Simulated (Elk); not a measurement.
Sn: levels along high-symmetry lines

```
Sn
1.0
    -1.89465    1.89465    1.89465
     1.89465   -1.89465    1.89465
     1.89465    1.89465   -1.89465
Sn
1
Direct
  0.00000 0.00000 0.00000
```

Structure from Materials Project entry mp-7162 (possibly hypothetical), not relaxed further.

No spin–orbit coupling, which matters for the heavy atoms here.

All numbers below come from DFT, PBE, all-electron APW+lo, Dirac cores, scalar-relativistic bands in Elk 11.2.3 with local patches.

Settings: a Γ-centred 12×12×12 k mesh, Fermi–Dirac smearing of 0.0544 eV, R·Kmax = 8 on the mean sphere radius, lmax = 10, no spin polarisation; no run of a second program bears this one out, and levels, gaps and moments can depend on Elk's basis and start.

Points in fractions of the reciprocal vectors of this cell: Γ (0, 0, 0), H (0.5, -0.5, 0.5), N (0, 0, 0.5), P (0.25, 0.25, 0.25). The path joins them by straight lines in the order Γ–H–N–Γ–P–H–P–N; legs that retrace an earlier one aren't tabulated. Energies are in eV from the Fermi level.

(1) Is there a gap?

(2) List the levels between -14 and 8 eV at the symmetry points.

Answers

(1) none: bands cross the Fermi level, a metal.

(2) 
Γ: -11.11, 7.93 (×3)
H: -2.51, -0.52 (×3), 3.80 (×2)
N: -6.45, -4.46, 3.57, 5.43, 7.92
P: -5.18, -1.49 (×3)

Run time: the Elk run behind this took 43 s of wall time on one thread of Arm Neoverse N1. The command was `OMP_NUM_THREADS=1 elk`. The host was shared with other jobs, which can slow a run.
